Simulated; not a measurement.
How much do the gradients of TeO₂ depend on the method?

Cell: a COD entry, ions relaxed with PBE at fixed cell.

Space group P4_12_12 (No. 92); a = 4.8122, c = 7.6157 Å.

| site | Wyckoff | site symmetry | x | y | z |
| --- | --- | --- | --- | --- | --- |
| Te | 4a | ..2 | 0.0207 | 0.0207 | 0.0000 |
| O | 8b | 1 | 0.1374 | 0.2531 | 0.1908 |

One atom of each set is listed.

First run. Method: Kohn–Sham DFT, PBE, plane waves and PAW, scalar-relativistic, 420 eV cutoff, Γ-centred 4×4×3 k-points, Fermi–Dirac smearing 0.02 eV.

```csv
site,V_zz (10²¹ V/m²),η
Te,-42.7,0.33
O,12.24,0.49
```

Second run. The same atoms and settings, except that spin–orbit coupling is included (fully relativistic PAW files).

Problem. What does the second run give?

Solution. 

```csv
site,V_zz,η,change of V_zz
Te,-42.9,0.32,-0.18
O,12.34,0.49,+0.10
```

The largest change of V_zz is on Te, from -42.7 to -42.9. In per cent, |V_zz| changes by 0 on Te, +1 on O (all sites that start above 0.5).

Of two timed runs behind this (inputs of 12 atoms), the shorter took 34 s of wall time and the longer 2.6 min, on one thread of Arm Neoverse V2. The hosts were shared, so the times are rough. The program was a development build.
